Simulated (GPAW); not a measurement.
# HfMo2 (Fmmm) in GPAW: reference runs

Reference runs on HfMo2: the cell as given.

Everything below comes from runs of GPAW 26.7.0. Logs are shortened: lines on timing, memory, paths and dates and some standing lists are left out, and cuts for length are marked. The log counts tension as positive stress, the text compression.

## 1. The crystal as given

It takes space group Fmmm (No. 69, orthorhombic). The conventional cell has a = 3.236 Å, b = 4.811 Å, c = 13.564 Å, α = 90.00°, β = 90.00°, γ = 90.00°. Hf (site symmetry mmm) is surrounded by 4 Mo at 2.87 Å and 6 Hf at 2.90 to 3.24 Å. Mo (site symmetry mm2) is surrounded by 6 Mo at 2.61 to 2.90 Å and 2 Hf at 2.87 Å.

The cell comes from a database or a generator and needn't be the stable form of this composition.

## 2. Single point, PBE

File run.py:

```python
from ase import Atoms
from ase.dft.bandgap import bandgap
from ase.io import write
from ase.units import GPa
from gpaw import GPAW, PW

atoms = Atoms(['Hf', 'Mo', 'Mo'],
              cell=[[0.0, 2.405472, 6.782221],
                    [1.617756, 0.0, 6.782221],
                    [1.617756, 2.405472, 0.0]],
              scaled_positions=[[0.0, 0.0, 0.0],
                                [0.674493, 0.674493, 0.325507],
                                [0.325507, 0.325507, 0.674493]],
              pbc=True)

calc = GPAW(mode=PW(600),
            xc='PBE',
            kpts={'size': (10, 10, 10), 'gamma': True},
            occupations={'name': 'fermi-dirac', 'width': 0.05},
            nbands=37,
            convergence={'density': 1e-05, 'energy': 1e-05},
            maxiter=150,
            txt='gpaw.txt')
atoms.calc = calc
energy = atoms.get_potential_energy()
forces = atoms.get_forces()
stress = atoms.get_stress()
calc.write('gs.gpw')
write('result.traj', atoms)
print(f'Energy: {energy:.6f} eV')
print('Forces (eV/A):')
print(forces.round(4))
print('Stress (GPa):', (stress / GPa).round(3))
print('Fermi level:', round(calc.get_fermi_level(), 4), 'eV')
print(f'Gap: {bandgap(calc)[0]:.4f} eV, direct: {bandgap(calc, direct=True)[0]:.4f} eV')
```

Potentials or basis: GPAW PAW data sets (gpaw-data 1.2.1), pw.

Command:

```
OMP_NUM_THREADS=1 python run.py
```

gpaw.txt:

```text
__  _  _
 | _ |_)|_||  |
 |__||  | ||/\| - 26.7.0

Input parameters:
  mode=PW(ecut=600.0),
  convergence={'density': 1e-05, 'energy': 1e-05},
  kpts=MonkhorstPack(size=(10, 10, 10), gamma=True),
  maxiter=150,
  nbands=37,
  occupations=Occupations(name='fermi-dirac', width=0.05),
  xc=XC(name='PBE')

Diagonalizing LCAO Hamiltonian
Converting LCAO to pw mode

             Mo

             Mo

       Hf

Atoms  # Å, Bohr magnetons
|   | symbol |        x |        y |        z |    initial magnetic moments |
|---|--------|----------|----------|----------|-----------------------------|
| 0 |     Hf | 0.000000 | 0.000000 | 0.000000 | ( 0.0000,  0.0000,  0.0000) |
| 1 |     Mo | 1.617756 | 2.405472 | 9.149121 | ( 0.0000,  0.0000,  0.0000) |
| 2 |     Mo | 1.617756 | 2.405472 | 4.415321 | ( 0.0000,  0.0000,  0.0000) |

Unit cell  # Å
| periodic |        x |        y |        z |  lengths |    angles |
|----------|----------|----------|----------|----------|-----------|
|      yes | 0.000000 | 2.405472 | 6.782221 | 7.196167 | 82.560335 |
|      yes | 1.617756 | 0.000000 | 6.782221 | 6.972493 | 73.896257 |
|      yes | 1.617756 | 2.405472 | 0.000000 | 2.898867 | 23.543407 |

Number of symmetries: 8
Symmetry operations  # r_c * U_cc + t_c -> r_c
|   | kind |            matrix            |
|---|------|------------------------------|
| 0 |  σ   |  1, 0, 0,  1, 0,-1,  1,-1, 0 |
| 1 |  E   |  1, 0, 0,  0, 1, 0,  0, 0, 1 |
| 2 |  C2  |  0, 1,-1,  1, 0,-1,  0, 0,-1 |
| 3 |  σ   |  0, 1,-1,  0, 1, 0, -1, 1, 0 |
| 4 |  C2  |  0,-1, 1,  0,-1, 0,  1,-1, 0 |
| 5 |  σ   |  0,-1, 1, -1, 0, 1,  0, 0, 1 |
| 6 |  i   | -1, 0, 0,  0,-1, 0,  0, 0,-1 |
| 7 |  C2  | -1, 0, 0, -1, 0, 1, -1, 1, 0 |

BZ-sampling:
  Number of BZ points: 1000
  Number of IBZ points: 171

  Monkhorst-Pack size: [10, 10, 10]
  Monkhorst-Pack shift: [0.05, 0.05, 0.05]

K-points  # in reciprocal-cell coordinates
|     |                                coordinates |     weight |
|-----|--------------------------------------------|------------|
|   0 | (  0.00000000,   0.00000000,   0.00000000) | 0.00100000 |
|   1 | (  0.00000000,   0.10000000,   0.10000000) | 0.00200000 |
|   2 | (  0.00000000,   0.20000000,   0.20000000) | 0.00200000 |
|   3 | (  0.00000000,   0.30000000,   0.30000000) | 0.00200000 |
|   4 | (  0.00000000,   0.40000000,   0.40000000) | 0.00200000 |
|   5 | (  0.00000000,   0.50000000,   0.50000000) | 0.00100000 |
|   6 | (  0.10000000,  -0.40000000,   0.50000000) | 0.00200000 |
|   7 | (  0.10000000,   0.00000000,   0.10000000) | 0.00200000 |
|   8 | (  0.10000000,   0.10000000,   0.00000000) | 0.00200000 |
|   9 | (  0.10000000,   0.10000000,   0.10000000) | 0.00800000 |
| ... |                                            |            |
| 170 | (  0.50000000,   0.50000000,   0.50000000) | 0.00400000 |

Plane wave coefficients: 1802
Cutoff: 600.0 eV

Spin-components: 1 (collinear spins)
Bands:           37
Projectors:      18
Spin-degeneracy: 2
Datatype:        complex128

Parallelization:
  kpt:    1
  domain: 1
  band:   1

Density:
  Valence electrons: 40.0
  Components: 1
  Grid points: [42 42 42]
  Charge: 0.0  # |e|

Potential:
  Grid points: [42 42 42]

species:
  Hf:
    name:    Hafnium
    Z:       72.0
    valence: 12
    core:    60
    charge:  0.0  # [|e|]
    compensation charges:
      type: gauss
      rc: 0.41  # [Å]
      lmax: 2
    cutoffs:
      filter: 2.36  # [Å]
      core: 4.02  # [Å]
    projectors
    | kind |    occ | energy [eV] | rcut [Å] |
    |------|--------|-------------|----------|
    |   5s |  2.000 |     -66.831 |    1.397 |
    |   6s |  2.000 |      -5.097 |    1.397 |
    |   5p |  6.000 |     -35.599 |    1.307 |
    |   6p |  0.000 |      -1.401 |    1.307 |
    |   5d |  2.000 |      -2.699 |    1.334 |
    |    d |        |      24.513 |    1.334 |

    Using partial waves for Hf as LCAO basis

  Mo:
    name:    Molybdenum
    Z:       42.0
    valence: 14
    core:    28
    charge:  0.0  # [|e|]
    compensation charges:
      type: gauss
      rc: 0.38  # [Å]
      lmax: 2
    cutoffs:
      filter: 2.16  # [Å]
      core: 1.42  # [Å]
    projectors
    | kind |    occ | energy [eV] | rcut [Å] |
    |------|--------|-------------|----------|
    |   4s |  2.000 |     -64.307 |    1.238 |
    |   5s |  1.000 |      -4.084 |    1.238 |
    |   4p |  6.000 |     -38.491 |    1.296 |
    |   5p |  0.000 |      -1.044 |    1.296 |
    |   4d |  5.000 |      -3.754 |    1.296 |
    |    d |        |      23.458 |    1.296 |

    Using partial waves for Mo as LCAO basis

Reference energy: -630154.260538  # eV

eigensolver:
  PPCG
  Converge bands: occupied
  niter=2

density mixing:
  MSR1-Mixer
  Pratt-step length: 0.05
  Maximum mixing coefficient: 0.75
  Old densities: 10
  SVD Regularization: 0.005
  Good broyden scale: 1.0
  Trust region scale: 1.0
  Backstep threshold: 4.0
  History deletion threshold: 6.0
  Fourier metric: weight=20.0, sigma=0.015

occupation numbers:
  Fermi-Dirac:
    width: 0.0500  # eV

poisson solver:
  ecut: 4800.0  # eV

xc functional:
  name: PBE with 2 nearest neighbor stencil

convergence criteria:
- Maximum integral of absolute [dens]ity change: 1e-05 electrons / valence electron
- Maximum [total energy] change in last 3 cyles: 1e-05 eV / valence electron
- Maximum integral of absolute [eigenst]ate change: 4e-08 eV^2 / valence electron
maximum number of iterations: 150

SCF iterations
|iter     | |      energy | eigst |  dens |
|---------|-|-------------|-------|-------|
|iter:   1| |  -32.486209 | +0.34 |       |
|iter:   2| |  -31.404299 | -1.75 | -0.99 |
|iter:   3| |  -30.392015 | -1.69 | -1.10 |
|iter:   4| |  -29.846373 | -1.57 | -1.29 |
|iter:   5| |  -29.850319 | -3.16 | -1.95 |
|iter:   6| |  -29.855243 | -3.66 | -2.20 |
|iter:   7| |  -29.855446 | -4.86 | -2.94 |
|iter:   8| |  -29.855456c| -6.24 | -3.71 |
|iter:   9| |  -29.855456c| -7.40c| -4.27 |
|iter:  10| |  -29.855457c| -7.77c| -4.84 |
|iter:  11| |  -29.855456c| -8.51c| -5.71c|

Converged in 11 steps
Energy contributions relative to reference atoms: (reference = -630154.260538)

Energy contributions:
  Kinetic:         -15.705063
  Coulomb:           5.782442
  Zero:             -0.997830
  External:          0.000000
  Xc:              -18.921390
  Entropy:          -0.027229
  Spinorbit:         0.000000
  ----------------------------
  Free energy:     -29.869071
  Extrapolated:    -29.855456

dipole moment: (-11.734732, -17.448595, -49.196260)  # |e|*Ang

Fermi level: 11.759
Eigenvalues  # (at kpt = [0.000, 0.000, 0.000])
| band index |      eig [eV] | occ [0-2] |
|------------|---------------|-----------|
|          0 |       -49.183 |     2.000 |
|        ... |               |           |
|         12 |         4.921 |     2.000 |
|         13 |         7.505 |     2.000 |
|         14 |         7.645 |     2.000 |
|         15 |         9.637 |     2.000 |
|         16 |        10.796 |     2.000 |
|         17 |        10.873 |     2.000 |
|         18 |        11.179 |     2.000 |
|         19 |        11.232 |     2.000 |
|         20 |        12.721 |     0.000 |
|         21 |        12.865 |     0.000 |
|         22 |        13.212 |     0.000 |
|         23 |        13.420 |     0.000 |
|         24 |        13.596 |     0.000 |
|         25 |        13.942 |     0.000 |
|         26 |        15.007 |     0.000 |
|         27 |        16.048 |     0.000 |
|        ... |               |           |
|         36 |        34.535 |     0.000 |

No gap
No difference between direct/indirect transitions

Forces  # eV/Ang
|       x |       y |        z |
|---------|---------|----------|
| 0.00000 | 0.00000 |  0.00000 |  # Hf   0
| 0.00000 | 0.00000 |  0.01319 |  # Mo   1
| 0.00000 | 0.00000 | -0.01319 |  # Mo   2

Stress tensor  # eV/Ang^3
|         x |        y |        z |
|-----------|----------|----------|
| -0.000113 | 0.000000 | 0.000000 |
|  0.000000 | 0.006261 | 0.000000 |
|  0.000000 | 0.000000 | 0.002276 |

# Writing to gs.gpw (mode='')
```

Wall time 9.8 min (1 thread of Intel Xeon at 2.80GHz (Skylake/Cascade Lake), shared host); peak memory 0.57 GiB.

What came out:

* Free energy: -29.8691 eV
* Pressure: -0.4 GPa
* Largest force: 0.013 eV/Å
* Band gap on the k mesh: none (metal or under the smearing width)

Forces in eV/Å, atoms in the order of the input:
```
Hf   0.000  0.000  0.000
Mo   0.000  0.000  0.013
Mo   0.000  0.000 -0.013
```

Caveat: the program warned that so skewed a cell can give wrong results.
